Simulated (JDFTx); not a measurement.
Runs of JDFTx 1.7.0 (patched build) on BiBrO. It takes space group P4/nmm (No. 129, tetragonal). The conventional cell has a = 3.916 Å, b = 3.916 Å, c = 8.077 Å, α = 90.00°, β = 90.00°, γ = 90.00°. Bi (site symmetry 4mm) has 4 O at 2.32 Å as nearest neighbours. Br (site symmetry 4mm) is surrounded by 4 Bi at 3.18 Å and 4 O at 3.42 Å. O (site symmetry -4m2) has 4 Bi at 2.32 Å as nearest neighbours. 

| task | level | potentials or basis | cell | k mesh | max SCF steps | SCF threshold on the energy | solver of the electrons | further solve for the empty bands | band ratio of the Davidson solver | mesh quality | gap on the mesh (eV) | pressure (GPa) | relaxed volume (Å³/atom) | largest force (eV/Å) |
| --- | --- | --- | --- | --- | --- | --- | --- | --- | --- | --- | --- | --- | --- | --- |
| single point | PBEsol | PseudoDojo-SR-PBEsol-0.4.1-standard with smoothed tails | atoms moved at random, drawn with an rms of 0.05 Å | 7 × 7 × 4 | 100 | 1e-09 Ha | scf | yes | - | not flagged | 2.07 | 0.3 | - | 0.52 |
| single point | LDA | PseudoDojo-SR-LDA-0.4.1-standard with smoothed tails | as given | 3 × 3 × 2 | 100 | 1e-09 Ha | scf | yes | - | coarse | 2.09 | -2.2 | - | (a) |
| single point | PBEsol | PseudoDojo-SR-PBEsol-0.4.1-standard with smoothed tails | as given | 7 × 7 × 4 | 100 | 1e-09 Ha | scf | yes | - | not flagged | 2.08 | 0.4 | - | 0.25 |
| relaxation of cell and atoms | LDA | PseudoDojo-SR-LDA-0.4.1-standard with smoothed tails | relaxed | 3 × 3 × 2 | 100 | 1e-09 Ha | scf | no | - | coarse | 2.06 | 0.0 | (b) | - |
| relaxation of cell and atoms | PBEsol | PseudoDojo-SR-PBEsol-0.4.1-standard with smoothed tails | relaxed | 3 × 3 × 2 | 100 | 1e-09 Ha | scf | no | - | coarse | 2.11 | 0.0 | 20.89 | - |
| single point | PBEsol | PseudoDojo-SR-PBEsol-0.4.1-standard with smoothed tails | as given | 3 × 3 × 2 | 100 | 1e-09 Ha | scf | yes | - | coarse | 2.12 | 0.4 | - | 0.29 |

Alike in all rows: no spin polarisation; cutoff (eV) 1143; smearing fermi-dirac 0.05 eV.

Q: Estimate the missing entries.

A: (a) 0.21; (b) 19.70.

Caveats: some runs use coarse meshes; spin-orbit coupling is left out, which as a rule narrows the gap of such compounds by several tenths of an eV; an odd mesh through Γ misses points on the zone boundary, where band edges often lie.

A k mesh can miss the band edges, and the runs leave out spin-orbit coupling on Bi, Br.

Wall-clock times with 6 atoms in the input: LDA single point, 1.7 min on 2 threads; PBEsol single point (3 runs), 85 s to 27 min each on 1 to 2 threads; PBEsol cell relaxation, 15 min on 2 threads; LDA cell relaxation, 18 min on 2 threads. They ran on various AMD EPYC, Arm Neoverse and Intel Xeon processors. Launch command of the longest: `jdftx -c 1 -i BiBrO.in -o BiBrO.out`. The times give a sense of scale, and aren't a controlled comparison. The hosts were shared, so the times are rough.
